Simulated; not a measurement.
A plane-wave DFT run (scalar-relativistic PAW potentials unless the input names others): input and command.

```yaml
crystal:
  lattice:
    - [5.527905615, 0.0, 0.0]
    - [0.2312776588, 5.5230653747, 0.0]
    - [0.0, 0.0, 22.8261769052]
  atoms:
    - { symbol: Cs, position: [0.5, 0.5, 0.3723794849] }
    - { symbol: Cs, position: [0.0, 0.0, 0.5400018127] }
    - { symbol: O, position: [0.25, 0.25, 0.4563113878] }
basis:
  ecutwfc: "80 eV"
kpoints:
  mp_grid: { grid: [5, 5, 1] }
hamiltonian:
  xc: pbe
scf:
  occupations: { method: gaussian, width: 0.1 }
  max_iter: 75
output:
  forces: true
  eigenvalues: true
efield:
  axis: 3
  dipole_correction: true
  ramp_width: 0.04
```

```bash
dft run input.yaml --threads 1 --pin off --max-ram 3072MiB --backend cpu --events-out ev --progress --plain --runs-dir out
```

Abridged log:
```
Basis set: ecut = 80 eV, 1101 PW (Γ), exchange–correlation on 36×36×144 points (8 copies of the dense FFT grid, shifted against one another)
Bands: 16, of which v1, the nominal top of the filled ones, is band 12 counted from 1 (11 counted from 0)
Symmetry: 2 space group operations
k-points: 9 of 25 (time reversal used)
SCF iter   1: F=—  HF=-11882.091391 eV  |F-HF|=—  |Δ(HF+E_count)|=         —  Δρ=1.15e-1  dr2=2.62e2  ethr=1.77e-3  p= 0.000 e·Å  D=-1.45e-5 V/Å  ΔV_dip=0.00 eV  dr2_dipole=1.72e-7  V_vac-E_F(+/−)=-0.17/-0.17 eV  ⟨swp⟩=7.0  Hψ=883  notcnv=0
efield: sawtooth ramp at fractional position 0.9362 (placed from the atoms, in the widest stretch of the axis that holds none; the zero of the levels goes with the place), width 0.0400; the density the first Hamiltonian is built on has a dipole p =  0.000 e·Å; the dipole correction subtracts the counter field D = -1.45e-5 V/Å, which shifts the + side's vacuum level by +0.00 eV against the − side's; the planar-averaged density in the ramp window peaks in size at 5.0e-5 e/Å³
SCF iter   2: F=—  HF=-11879.657210 eV  |F-HF|=—  |Δ(HF+E_count)|=    2.43e0  Δρ=7.48e-2  dr2=9.03e1  ethr=1.77e-3  p=-0.020 e·Å  D=-5.29e-3 V/Å  ΔV_dip=0.12 eV  dr2_dipole=2.18e-4  V_vac-E_F(+/−)=8.75/8.62 eV  ⟨swp⟩=14.8  Hψ=1704  notcnv=0  defer=5
SCF iter   3: F=—  HF=-11842.737142 eV  |F-HF|=—  |Δ(HF+E_count)|=    3.69e1  Δρ=3.28e-2  dr2=2.70e1  ethr=1.77e-3  p= 0.000 e·Å  D=-4.28e-5 V/Å  ΔV_dip=0.00 eV  dr2_dipole=1.00e-5  V_vac-E_F(+/−)=15.66/15.72 eV  ⟨swp⟩=11.2  Hψ=953  notcnv=0  defer=3
SCF iter   4: F=—  HF=-11833.650446 eV  |F-HF|=—  |Δ(HF+E_count)|=    9.09e0  Δρ=1.86e-2  dr2=7.98e0  ethr=1.77e-3  p=-0.004 e·Å  D=-9.76e-4 V/Å  ΔV_dip=0.02 eV  dr2_dipole=2.37e-7  V_vac-E_F(+/−)=11.59/11.62 eV  ⟨swp⟩=7.1  Hψ=508  notcnv=0  defer=3
SCF iter   5: F=—  HF=-11829.571780 eV  |F-HF|=—  |Δ(HF+E_count)|=    4.08e0  Δρ=5.12e-3  dr2=4.24e-1  ethr=1.77e-3  p=0.010 e·Å  D=2.58e-3 V/Å  ΔV_dip=-0.06 eV  dr2_dipole=2.67e-4  V_vac-E_F(+/−)=2.58/2.64 eV  ⟨swp⟩=11.6  Hψ=926  notcnv=0  defer=4
SCF iter   6: F=—  HF=-11829.567738 eV  |F-HF|=—  |Δ(HF+E_count)|=   4.04e-3  Δρ=4.16e-3  dr2=5.46e-1  ethr=1.77e-3  p=-0.018 e·Å  D=-4.77e-3 V/Å  ΔV_dip=0.11 eV  dr2_dipole=3.32e-3  V_vac-E_F(+/−)=1.37/1.27 eV  ⟨swp⟩=6.6  Hψ=415  notcnv=0  defer=6
SCF iter   7: F=—  HF=-11829.519183 eV  |F-HF|=—  |Δ(HF+E_count)|=   4.86e-2  Δρ=1.69e-3  dr2=9.46e-2  ethr=1.77e-3  p=0.109 e·Å  D=2.82e-2 V/Å  ΔV_dip=-0.64 eV  dr2_dipole=1.71e-2  V_vac-E_F(+/−)=1.46/2.10 eV  ⟨swp⟩=8.0  Hψ=425  notcnv=0  defer=2
SCF iter   8: F=—  HF=-11829.526954 eV  |F-HF|=—  |Δ(HF+E_count)|=   7.77e-3  Δρ=2.45e-3  dr2=1.52e-1  ethr=3.94e-4  p=0.032 e·Å  D=8.19e-3 V/Å  ΔV_dip=-0.19 eV  dr2_dipole=5.76e-4  V_vac-E_F(+/−)=1.79/1.97 eV  ⟨swp⟩=4.3  Hψ=311  notcnv=0  defer=5
SCF iter   9: F=—  HF=-11829.509994 eV  |F-HF|=—  |Δ(HF+E_count)|=   1.70e-2  Δρ=1.62e-3  dr2=7.49e-2  ethr=3.94e-4  p=0.022 e·Å  D=5.79e-3 V/Å  ΔV_dip=-0.13 eV  dr2_dipole=3.83e-4  V_vac-E_F(+/−)=1.81/1.94 eV  ⟨swp⟩=3.3  Hψ=206  notcnv=0  defer=5
SCF iter  10: F=—  HF=-11829.494752 eV  |F-HF|=—  |Δ(HF+E_count)|=   1.52e-2  Δρ=3.46e-4  dr2=3.79e-3  ethr=3.12e-4  p=0.010 e·Å  D=2.58e-3 V/Å  ΔV_dip=-0.06 eV  dr2_dipole=1.09e-4  V_vac-E_F(+/−)=1.70/1.76 eV  ⟨swp⟩=3.3  Hψ=232  notcnv=0  defer=1
SCF iter  11: F=—  HF=-11829.494674 eV  |F-HF|=—  |Δ(HF+E_count)|=   7.81e-5  Δρ=3.36e-4  dr2=2.91e-3  ethr=1.58e-5  p=-0.002 e·Å  D=-5.91e-4 V/Å  ΔV_dip=0.01 eV  dr2_dipole=4.20e-7  V_vac-E_F(+/−)=1.67/1.66 eV  ⟨swp⟩=2.1  Hψ=181  notcnv=0  defer=1
SCF iter  12: F=—  HF=-11829.494131 eV  |F-HF|=—  |Δ(HF+E_count)|=   5.43e-4  Δρ=5.32e-5  dr2=7.83e-5  ethr=1.21e-5  p=-0.002 e·Å  D=-5.49e-4 V/Å  ΔV_dip=0.01 eV  dr2_dipole=1.25e-6  V_vac-E_F(+/−)=1.63/1.62 eV  ⟨swp⟩=2.7  Hψ=196  notcnv=0  defer=1
SCF iter  13: F=—  HF=-11829.471841 eV  |F-HF|=—  |Δ(HF+E_count)|=   2.23e-2  Δρ=1.44e-5  dr2=3.11e-6  ethr=3.26e-7  p=-0.001 e·Å  D=-2.95e-4 V/Å  ΔV_dip=0.01 eV  dr2_dipole=5.88e-9  V_vac-E_F(+/−)=1.64/1.63 eV  ⟨swp⟩=3.6  Hψ=282  notcnv=0
SCF iter  14: F=-11829.471841 eV  HF=-11829.471840 eV  |F-HF|=1.01e-7  |Δ(HF+E_count)|=   7.18e-8  Δρ=4.06e-6  dr2=9.34e-8  ethr=4.17e-10  p=-0.001 e·Å  D=-2.88e-4 V/Å  ΔV_dip=0.01 eV  dr2_dipole=6.89e-10  V_vac-E_F(+/−)=1.64/1.63 eV  ⟨swp⟩=19.7  Hψ=1402  notcnv=0
SCF 1 converged in 14 iterations: F = -11829.471841 eV  dr2 = 9.34e-8
SCF converged after 14 iterations
Free energy (F): -11829.471841 eV
Harris-Foulkes:  -11829.471840 eV  (|F-HF|=1.01e-7)
Internal energy: -11829.471811 eV  (E = F + TS)
E sigma→0 (E₀):  -11829.471826 eV
Entropy (-TS):   -0.000030 eV (-0.010 meV/atom)
Fermi energy:    -0.455916 eV
Dipole field:    D = -0.000307 V/Å  (p = -0.001181 e·Å, saw-weighted, corrected)
Work function:   Φ+ = 1.6358 eV (in doubt: plateau slope 1.0e-2 eV/Å)   Φ− = 1.6303 eV
Levels:          The Fermi level and band energies are counted from a zero that moves with the ramp; work functions are not
Vacuum region:   at the solve's end the planar-averaged density reaches 3.63e-5 e/Å³ inside the ramp window [0.8924, 0.0200] (bound 1e-5 e/Å³)
--- Forces (eV/Å), atoms counted from 1 ---
  atom   1  Cs     0.31039333     0.29766766     0.01193174
  atom   2  Cs    -0.31791630    -0.30488221     0.00025030
  atom   3  O      0.00752219     0.00721379    -0.01215052
```

Question: What should be changed?

Answer: The fault is a cutoff far too low (basis.ecutwfc: 420 → "80 eV", the first being the value of the sound run). Setting it back cures it. The log, from which this was withheld above, says: «Warning: basis.ecutwfc = 80 eV is below the records' recommended 420 eV, and the density's cutoff is lower with it unless basis.ecutrho_ratio is high enough to keep the records' density cutoff: compare with a run at a higher cutoff» «WARN: efield: at this solve's end the planar-averaged density reaches 3.63e-5 e/Å³ inside the ramp window [0.8924, 0.0200] (bound 1e-5 e/Å³); the window's nearer edge stands 8.04 Å from this solve's nearest atom along the axis. Its work functions, free energy, forces, stress, dipole, levels and responses can be off, and this figure does not tell by how much. A short vacuum …» The run converged all the same, with an energy at zero smearing 26.1 eV/atom above the reference's, largest force 0.440 eV/Å, gap on the mesh 0.45 eV, so convergence alone doesn't show that an input is right. A reference run on usual settings, whose relaxation ended at this geometry, converged, and the end of its own relaxation has largest force 1.177 eV/Å (on an atom or along a direction that it held fixed), gap on the mesh 0.25 eV.